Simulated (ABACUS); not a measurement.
# WO3 under changes of volume

One of the cells (13.785 Å³/atom); the others are scaled copies at fixed shape and fractional positions:

```
W O
1.0
     3.80620    0.00000    0.00000
     0.00000    3.80620    0.00000
     0.00000    0.00000    3.80620
W O
1 3
Cartesian
  0.0000 0.0000 0.0000
  1.9031 0.0000 0.0000
  0.0000 1.9031 0.0000
  0.0000 0.0000 1.9031
```

The cell comes from a database or a generator and needn't be the stable form of this composition.

```yaml
Program: ABACUS 3.10.1
Functional: PBEsol
Potentials_or_basis: PseudoDojo NC SR 0.4.1 PBEsol standard
Cutoff: 1143 eV
Density_cutoff: 4572 eV
Basis: plane waves
k_mesh: 7 × 7 × 7
Occupations: fermi-dirac, width 0.05 eV
Spin: no spin polarisation
```

| volume (Å³/atom) | energy over the lowest point (meV/atom) | pressure (GPa) | gap on the mesh (eV) |
| --- | --- | --- | --- |
| 12.958 | 30.49 | 14.7 | 0.74 |
| 13.234 | 10.44 | 8.5 | 0.71 |
| 13.510 | 0.64 | 2.8 | 0.68 |
| 13.785 | 0.00 | -2.2 | 0.66 |
| 14.061 | ? | ? | ? |
| 14.337 | 22.47 | -10.7 | 0.60 |
| 14.612 | 43.94 | -14.3 | 0.57 |

Q: What does the run at 14.061 Å³/atom give?

A: Energy over the lowest point 7.57 meV/atom; pressure -6.7 GPa; gap on the mesh 0.63 eV.

Worked out: A Birch-Murnaghan fit of order 3 (a polynomial in V^(-2/3)) to the other rows has its minimum at 13.67 Å³/atom with B0 = V·E''(V) = 247 GPa and B' = 4.4. It gives 7.55 meV/atom at 14.061 Å³/atom, against the run's 7.57, and -dE/dV = -6.6 GPa, against -6.7. A straight line through the other rows of the gap, of slope -1.4 eV per unit of ln V, gives 0.63 eV, against the run's 0.63.

Energies are extrapolated to zero smearing.

Caveats: spin-orbit coupling is left out, which moves the levels of the heavy elements; an odd mesh through Γ misses points on the zone boundary, where band edges often lie.

Cost: 7 timed runs behind this (PBEsol equation of state; inputs of 4 atoms) needed 9.9 to 11 s of wall time each (median 10 s), on 4 MPI ranks of Intel Xeon Platinum 8488C (Sapphire Rapids). Launch command: `OMP_NUM_THREADS=1 mpirun -np 4 abacus > log`. The hosts were shared with other jobs, which can slow a run.
